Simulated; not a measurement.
How much do the gradients of ThSiO4 depend on the method?

Cell: a COD entry, its atoms then relaxed with PBE in this cell.

Space group I4_1/amd:1 (No. 141); a = 7.1328, c = 6.3188 Å.

| site | Wyckoff | site symmetry | x | y | z |
| --- | --- | --- | --- | --- | --- |
| Th | 4a | -4m2 | 0.0000 | 0.5000 | 0.2500 |
| Si | 4b | -4m2 | 0.5000 | 0.0000 | 0.2500 |
| O | 16h | .m. | 0.5000 | 0.3225 | 0.8340 |

One atom of each set is listed; the run and its k-mesh use a cell of 12 atoms with edges of 5.95, 5.95, 5.95 Å.

First run. The numbers come from a DFT calculation (PBE, plane waves and PAW, scalar-relativistic, 420 eV cutoff, Γ-centred 5×5×5 k-points, Fermi–Dirac smearing 0.02 eV).

| site | V_zz (10²¹ V/m²) | η |
| --- | --- | --- |
| Th | -9.86 | 0.00 |
| Si | -1.77 | 0.00 |
| O | 5.07 | 0.20 |

Second run. The same atoms and settings, except that the functional is r2SCAN and the cutoff is 500 eV.

Question: Given the first result, estimate the second.

Answer: 

| site | V_zz | η | change of V_zz |
| --- | --- | --- | --- |
| Th | -9.43 | 0.00 | +0.43 |
| Si | -1.85 | 0.00 | -0.08 |
| O | 5.02 | 0.14 | -0.05 |

The largest change of V_zz is on Th, from -9.86 to -9.43. In per cent, |V_zz| changes by -4 on Th, +4 on Si, -1 on O (all sites that start above 0.5).

Spin–orbit coupling is left out, which shifts gradients on Th by tens of per cent.
For the second run: The largest force is 0.4 eV/Å, so the atoms aren't at the calculated equilibrium and relaxing them would move these values.

Of two timed runs behind this (inputs of 12 atoms), the shorter took 24 s of wall time and the longer 27 s, on one thread of AMD EPYC 7R43 (Zen 3). Launch command: `dft run input.yaml --threads 1 --pin off --max-ram 3072MiB --backend cpu --events-out ev --progress --plain --runs-dir out`. The hosts were shared with other jobs. The program was a development build.
